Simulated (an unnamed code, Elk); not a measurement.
# CdSe: levels with and without spin–orbit coupling

```
CELL_PARAMETERS angstrom
0.00000 2.87396 2.87396
2.87396 0.00000 2.87396
2.87396 2.87396 0.00000
ATOMIC_POSITIONS crystal
Cd 0.00000 0.00000 0.00000
Se 0.50000 0.50000 0.50000
```

Atoms are numbered in the order listed.

The conventional cell has a = 5.748 Å, b = 5.748 Å, c = 5.748 Å, α = 90.00°, β = 90.00°, γ = 90.00°. Around Cd (atom 1) lie 6 Se at 2.87 Å. Se (atom 2) has 6 Cd at 2.87 Å as nearest neighbours.

Structure from Materials Project entry mp-1055 (possibly hypothetical), not relaxed further.

Methods: DFT, PBE, all-electron APW+lo, Dirac cores, scalar-relativistic bands (Elk 11.2.3 with local patches); DFT, PBE, all-electron APW+lo, Dirac cores, scalar-relativistic bands with second-variational spin-orbit coupling (Elk 11.2.3 with local patches).

Numerical set-up: a Γ-centred 10×10×10 k mesh, Fermi–Dirac smearing of 0.0816 eV, R·Kmax = 8 on the mean sphere radius, lmax = 10, no spin polarisation; the unnamed code's LAPW agrees with Elk's plain run of this crystal in finding no gap (where the two part, Elk's levels and gaps are left out).

Levels between -8 and 5 eV, each run counted from its own valence-band top where it has a gap, else its Fermi level. Scalar levels are listed once for both spins; with the coupling every spinor state is counted. Levels near the edges of the range can cross them.

At Γ (0.000, 0.000, 0.000) the scalar-relativistic levels are -7.99 (×3), -0.73 (×3), -0.03. What are they with spin–orbit coupling?

-7.75 (×4), -7.74 (×2), -1.04 (×2), -0.60 (×4), -0.04 (×2).

At L (0.500, 0.500, 0.500) the scalar-relativistic levels are -7.86 (×2), -5.03, -0.16 (×2), 2.91. What are they with spin–orbit coupling?

-7.97 (×2), -7.71 (×4), -5.04 (×2), -0.29 (×2), -0.06 (×2), 2.89 (×2).

At K (0.375, 0.375, 0.750) the scalar-relativistic levels are -7.89, -7.83, -7.54, -3.68, -3.64, -1.50, 1.37. What are they with spin–orbit coupling?

-7.82 (×2), -7.64 (×2), -7.38 (×2), -3.73 (×2), -3.63 (×2), -1.51 (×2), 1.36 (×2).

Wall times with 2 atoms in the input: unnamed code, 18 s, on one thread of Arm Neoverse V2 (where recorded). The unnamed code was a development build.
